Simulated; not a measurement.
# TlI: the effect of target pressure

Crystal: TlI.

```
Tl I
1.0
     4.19800    0.00000    0.00000
     0.00000    4.19800    0.00000
     0.00000    0.00000    4.19800
Tl I
1 1
Direct
  0.00000 0.00000 0.00000
  0.50000 0.50000 0.50000
```

Alike in all runs:

```yaml
Program: an electronic-structure code
Task: relaxation of cell and atoms
Functional: PBEsol
Potentials_or_basis: all-electron LAPW, scalar-relativistic
Basis_error_allowed: 0.001 eV/atom
k_mesh: 6 × 6 × 6
Occupations: fermi-dirac, width 0.05 eV
Spin: no spin polarisation
```

Each run relaxes the cell or the atoms first.

| target pressure | relaxed volume (Å³/atom) |
| --- | --- |
| 0 GPa | 35.35 |
| 5 GPa | 30.55 |
| 10 GPa | 27.83 |
| 20 GPa | ? |
| 30 GPa | 22.55 |

**Question.** What does the run with target pressure 20 GPa give?

**Answer.** Relaxed volume 24.67 Å³/atom.

Worked out: In Murnaghan's law V^(-B') rises as a straight line in P. The other rows fit best with B' = 3.7, V0 = 35.35 Å³/atom and B0 = 26 GPa, which gives 24.55 Å³/atom at 20 GPa, against the run's 24.67.

Caveats: the volume moved by over 15 % (some runs).

Cost: 5 timed runs behind this (PBEsol cell relaxation; inputs of 2 atoms) needed 18 to 33 s of wall time each (median 28 s), on one thread of Arm Neoverse V2. Launch command: `dft run input.yaml --threads 1 --pin off --max-ram 3072MiB --backend cpu --events-out ev --progress --plain --runs-dir out`. The hosts were shared, and the program was a development build.
